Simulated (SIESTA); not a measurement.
The system is ZrGe.

```
Zr Ge
1.0
     7.09613    0.00000    0.00000
     0.00000    3.91511    0.00000
     0.00000    0.00000    5.41275
Zr Ge
4 4
Direct
  0.67608 0.25000 0.86911
  0.32392 0.75000 0.13089
  0.82392 0.75000 0.36911
  0.17608 0.25000 0.63089
  0.54832 0.25000 0.34781
  0.45168 0.75000 0.65219
  0.95168 0.75000 0.84781
  0.04832 0.25000 0.15219
```

The cell comes from a database or a generator and needn't be the stable form of this composition.

* Program: SIESTA 5.4.2
* Task: single point
* Functional: PBEsol
* Potentials or basis: PseudoDojo 0.4 standard (PBEsol files)
* Basis: DZP (energy shift 0.003 Ry; two zetas on semicore shells)
* Grid cutoff: 800 Ry
* Energy shift: 0.003 Ry
* k mesh: 4 × 7 × 5
* Occupations: fermi-dirac, width 0.05 eV
* Spin: no spin polarisation

On this cell: pressure -1.9 GPa; largest force 0.182 eV/Å; band gap on the k mesh none (metal or under the smearing width).

The same run follows on a disturbed copy (atoms moved at random, drawn with an rms of 0.05 Å):

```
Zr Ge
1.0
     7.09613    0.00000    0.00000
     0.00000    3.91511    0.00000
     0.00000    0.00000    5.41275
Zr Ge
4 4
Direct
  0.68000 0.24311 0.87676
  0.31728 0.74843 0.13445
  0.81658 0.74668 0.37786
  0.17636 0.24708 0.62248
  0.54649 0.25117 0.35047
  0.45785 0.76669 0.65166
  0.93986 0.74016 0.84429
  0.05355 0.25610 0.14391
```

**Question.** What changes?

**Answer.** The energy (extrapolated to zero smearing) moves by +24.9 meV/atom; pressure -1.4 GPa; largest force 1.106 eV/Å; band gap on the k mesh none (metal or under the smearing width).

Forces in eV/Å, atoms in the order of the input:
```
Zr  -0.592  0.269 -0.120
Zr   0.652  0.176 -0.295
Zr   0.667  0.153 -0.869
Zr  -0.269  0.188  0.581
Ge  -0.040  0.062 -0.267
Ge  -0.597 -0.755  0.486
Ge   0.881  0.290  0.137
Ge  -0.702 -0.385  0.347
```

Stress tensor (GPa, compression positive):
```
-0.70  0.18  0.79
 0.18 -1.72  0.22
 0.79  0.22 -1.65
```

Caveats: the basis of atomic orbitals isn't converged, which shifts pressures, moduli and gaps.

Time and hardware: of two timed runs behind this (PBEsol single point; inputs of 8 atoms), the shorter took 10 min of wall time and the longer 14 min, on one thread of Intel Xeon Platinum 8488C (Sapphire Rapids). Launch command: `siesta ZrGe.fdf > ZrGe.out 2>&1`. The hosts were shared with other jobs, which can slow a run.
